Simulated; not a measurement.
RbLuS2 (NaFeO2-type structure)

Level of theory: DFT, PBE, scalar-relativistic, no spin polarisation; plane waves to 420 eV with PAW datasets, Γ-centred 10×10×10 mesh, 0.05 eV Gaussian smearing; PAW files: the program's generated set soft_2.

```cif
data_structure
_symmetry_space_group_name_H-M 'P 1'
_symmetry_Int_Tables_number 1
_cell_length_a 8.0030
_cell_length_b 8.0030
_cell_length_c 8.0030
_cell_angle_alpha 28.953
_cell_angle_beta 28.953
_cell_angle_gamma 28.953
_cell_volume 106.24
loop_
_atom_site_label
_atom_site_type_symbol
_atom_site_fract_x
_atom_site_fract_y
_atom_site_fract_z
_atom_site_occupancy
Rb1 Rb 0.50000 0.50000 0.50000 1
Lu1 Lu 0.00000 0.00000 0.00000 1
S1 S 0.27033 0.27033 0.27033 1
S2 S 0.72967 0.72967 0.72967 1
```

The start was a prototype's sites filled with these elements; the Crystallography Open Database holds the compound in this structure.

The cell is relaxed to zero pressure at this level.

- Space group: R-3m (No. 166)
- Volume: 26.56 Å³/atom
- Bader charges: Rb 0.78; Lu 1.93; S -1.36 e
- Formation energy from the elements (0 K, uncorrected): -1.82 eV/atom
- Pressure derivative B0′: 4.5

Q: Estimate the band gap at this level of theory (PBE).

A: 2.33 eV.

Q: What does PBE give for the f electrons (orthogonalised atomic orbitals)?

A: Lu 13.99.

Q: Estimate the bulk modulus (Birch–Murnaghan) at this level of theory (PBE).

A: 44 GPa.

Shannon's ionic radii give a check on the bond lengths: Rb⁺ with 6 neighbours 1.52 Å + S²⁻ 1.84 Å = 3.36 Å against a computed mean of 3.32 Å; Lu³⁺ with 6 neighbours 0.86 Å + S²⁻ 1.84 Å = 2.70 Å against a computed mean of 2.73 Å. Sums and bonds agree within 3 %, so ion sizes set the bond lengths.

Bader charges against formal ones: Rb +0.78 (+1), Lu +1.93 (+3), S −1.36 (−2). The cations give up 68 % of the formal charge; Bader charges stay under formal ones because the anions' density reaches into the cations' basins.

**What was measured.** A measured cell of trigonal RbLuS2 (space group R-3m) at 293 K, from the Crystallography Open Database (1996), has a, c = 3.991, 22.838 Å and 26.25 Å³/atom.

**Against experiment.** PBE gives 4.001, 22.987 Å and 26.56 Å³/atom, +1.2 % in volume (+0.4 % in length) from the database's cell. PBE usually overestimates volumes by a few per cent. The static lattice also lacks zero-point motion and thermal expansion, roughly 1.0 to 2.6 % in volume at 293 K by Grüneisen's rule, γ·3k_BT/(B0·V0) with γ of 1 to 2.5, so its own overestimate is larger than the figure.

No spin–orbit coupling, a notable omission for heavy elements.

Wall times with 4 atoms in the input, where recorded: PBE fixed-volume relaxation (7 runs), 31 to 40 s each; PBE single point, 48 s. They ran on 2 threads of Intel Xeon Platinum 8375C (Ice Lake). Launch command: `dft run input.yaml --threads 2 --pin off --max-ram 2662MiB --backend cpu --events-out ev --progress --plain --runs-dir out`. The times give a sense of scale, and aren't a controlled comparison. The hosts were shared, and the program was a development build.
